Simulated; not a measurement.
Write the native input for the program that does the following.

| Property | Result |
| --- | --- |
| Task | single point |
| Functional | PBE |
| Potentials or basis | built-in PAW |
| Cutoff | 420 eV (not typed: the program's choice for these potentials) |
| k mesh | 5 × 5 × 1 |
| Occupations | fermi-dirac, width 0.05 eV |
| Spin | no spin polarisation |
| Boundary along the surface normal | dipole_correction |
| Miller | [0, 0, 1] |
| Adsorbate | HI |
| Bulk formula | WS2 |

HW4S8I, a slab with vacuum:

```
S W I H
1.0
     6.31600    0.00000    0.00000
    -3.15800    5.46982    0.00000
     0.00000    0.00000   22.50086
S W I H
8 4 1 1
Cartesian
  3.1580 1.8233 8.0000
  1.5790 4.5582 8.0000
  0.0000 1.8233 8.0000
  -1.5790 4.5582 8.0000
  3.1580 1.8233 11.1304
  1.5790 4.5582 11.1304
  0.0000 1.8233 11.1304
  -1.5790 4.5582 11.1304
  1.5790 0.9116 9.5840
  0.0000 3.6465 9.5840
  4.7370 0.9116 9.5840
  3.1580 3.6465 9.5840
  1.5790 2.7349 13.9304
  2.5575 3.1116 15.3009
```

The cell isn't the ideal one: HI (tilted) over a hollow site of the (0 0 1) slab of WS2, cut from the database cell, not relaxed.

The input as run:

input.yaml

```yaml
crystal:
  lattice:
    - [6.3160015371, 0.0, 0.0]
    - [-3.1580007687, 5.4698177815, 0.0]
    - [0.0, 0.0, 22.500855307]
  atoms:
    - { symbol: S, position: [0.6666666667, 0.3333333333, 0.3555420401] }
    - { symbol: S, position: [0.6666666667, 0.8333333333, 0.3555420401] }
    - { symbol: S, position: [0.1666666667, 0.3333333333, 0.3555420401] }
    - { symbol: S, position: [0.1666666667, 0.8333333333, 0.3555420401] }
    - { symbol: W, position: [0.3333333333, 0.1666666667, 0.425938289] }
    - { symbol: W, position: [0.3333333333, 0.6666666667, 0.425938289] }
    - { symbol: W, position: [0.8333333333, 0.1666666667, 0.425938289] }
    - { symbol: W, position: [0.8333333333, 0.6666666667, 0.425938289] }
    - { symbol: S, position: [0.6666666667, 0.3333333333, 0.4946636541] }
    - { symbol: S, position: [0.6666666667, 0.8333333333, 0.4946636541] }
    - { symbol: S, position: [0.1666666667, 0.3333333333, 0.4946636541] }
    - { symbol: S, position: [0.1666666667, 0.8333333333, 0.4946636541] }
    - { symbol: I, position: [0.5, 0.5, 0.6191033682] }
    - { symbol: H, position: [0.6893547607, 0.5688590557, 0.6800121639] }
hamiltonian:
  xc: pbe
  pseudopotentials: { kind: paw }
kpoints:
  mp_grid: { grid: [5, 5, 1] }
scf:
  occupations: { method: fermi_dirac, width: 0.05 }
output:
  forces: true
  eigenvalues: true
  write_density: true
  write_potential: true
  elf: true
  volumetric_format: npy
efield:
  axis: 3
  dipole_correction: true
  ramp_width: 0.04
```

Potentials or basis: built-in PAW.

Run with:

```sh
$ dft run input.yaml --threads 4 --pin off --max-ram 11264MiB --backend cpu --events-out ev --progress --plain --runs-dir out
```

It gave:

- Largest force: 1.921 eV/Å
- Band gap on the k mesh: 2.01 eV, indirect (least direct gap 2.20 eV)
- Work function of the upper face: 4.37 eV
- Work function of the lower face: 4.68 eV
- Dipole across the slab: 0.060 e·Å

Caveat: odd divisions of the mesh miss points on the zone boundary, where band edges often lie, so the gap on the mesh can be too wide; spin-orbit coupling is left out, which moves the levels of the heavy elements.

Run time: 28 s on 4 threads of Arm Neoverse V1 (shared host), peak memory 1.8 GiB.
